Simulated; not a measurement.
# TaF3: pressure against volume

The task here is to estimate one member of a computed series from the others.

Computed with an electronic-structure code (DFT LDA, scalar-relativistic, unless a step's input says otherwise).

## The starting structure

It takes space group Pm-3m (No. 221, cubic). The conventional cell has a = 3.901 Å, b = 3.901 Å, c = 3.901 Å, α = 90.00°, β = 90.00°, γ = 90.00°. Ta (site symmetry m-3m) is surrounded by 6 F at 1.95 Å. Around F (site symmetry 4/mmm) lie 2 Ta at 1.95 Å.

Coordinates:

```
CELL_PARAMETERS angstrom
3.90120 0.00000 0.00000
0.00000 3.90120 0.00000
0.00000 0.00000 3.90120
ATOMIC_POSITIONS crystal
Ta 0.00000 0.00000 0.00000
F 0.50000 0.00000 0.00000
F 0.00000 0.50000 0.00000
F 0.00000 0.00000 0.50000
```

The cell comes from a crystallographic database entry that wasn't checked; take it as a given geometry, which may be far from equilibrium.

Atoms are numbered in the order of the input: Ta1, F2, F3, F4.

Set-up of the first run:

Input file input.yaml:

```yaml
crystal:
  lattice:
    - [3.8215613273, 0.0, 0.0]
    - [0.0, 3.8215613273, 0.0]
    - [0.0, 0.0, 3.8215613273]
  atoms:
    - { symbol: Ta, position: [0.0, 0.0, 0.0] }
    - { symbol: F, position: [0.5, 0.0, 0.0] }
    - { symbol: F, position: [0.0, 0.5, 0.0] }
    - { symbol: F, position: [0.0, 0.0, 0.5] }
kpoints:
  mp_grid: { grid: [7, 7, 7] }
  band_path:
    path:
      - [0.0, 0.0, 0.0]
      - [0.0, 0.5, 0.0]
      - [0.5, 0.5, 0.0]
      - [0.0, 0.0, 0.0]
      - [0.5, 0.5, 0.5]
      - [0.0, 0.5, 0.0]
      - [0.5, 0.5, 0.5]
      - [0.5, 0.5, 0.0]
    npoints: 5
scf:
  occupations: { method: fermi_dirac, width: 0.03 }
hamiltonian:
  xc: lda
  pseudopotentials: { kind: all_electron, lapw: { basis_error: 0.001 } }
output:
  forces: true
  stress: true
  eigenvalues: true
```

The run is started by

```
> dft run input.yaml --threads 1 --pin off --max-ram 4096MiB --backend cpu --events-out ev --progress --plain --runs-dir out
```

Steps of the session up to this table: Volume × 0.94, LAPW; Volume × 0.94, PAW; Volume × 0.94, crystal datasets; Volume × 0.98, LAPW; Volume × 0.98, PAW; Volume × 0.98, crystal datasets; Volume × 1.01, LAPW; Volume × 1.01, PAW; Volume × 1.01, crystal datasets; Volume × 1.04, LAPW; Volume × 1.04, PAW; Volume × 1.04, crystal datasets.

One of the session's tables, all rows but one given; the rest of the session is left out.

It belongs to the step «The equation of state». 

```
          method  volume (Å³/atom)  pressure (GPa)
            LAPW            13.953           29.08
            LAPW            14.547           19.52
            LAPW            14.843           15.52
            LAPW            14.992           13.69
            LAPW            15.437            8.72
             PAW            13.953           29.20
             PAW            14.547           19.59
             PAW            14.843           15.59
             PAW            14.992           13.75
             PAW            15.437               ?
crystal datasets            13.953           29.08
crystal datasets            14.547           19.52
crystal datasets            14.843           15.52
crystal datasets            14.992           13.69
crystal datasets            15.437            8.72
```

**Question.** Estimate the row for PAW, 15.437.

The run gave: pressure (GPa): 8.74. In the column «pressure (GPa)» it lies between crystal datasets, 15.437 (8.72) and LAPW, 14.992 (13.69).

Caveats from the session: Warnings in the runs' records: gradients without spin orbit, crystal datasets made.

Cost: 15 timed runs behind this (inputs of 4 atoms) took 1.3 to 27 s of wall time each (median 4.9 s), on one thread of AMD EPYC 9R45 (Zen 5). The hosts were shared with other jobs. The program was a development build.
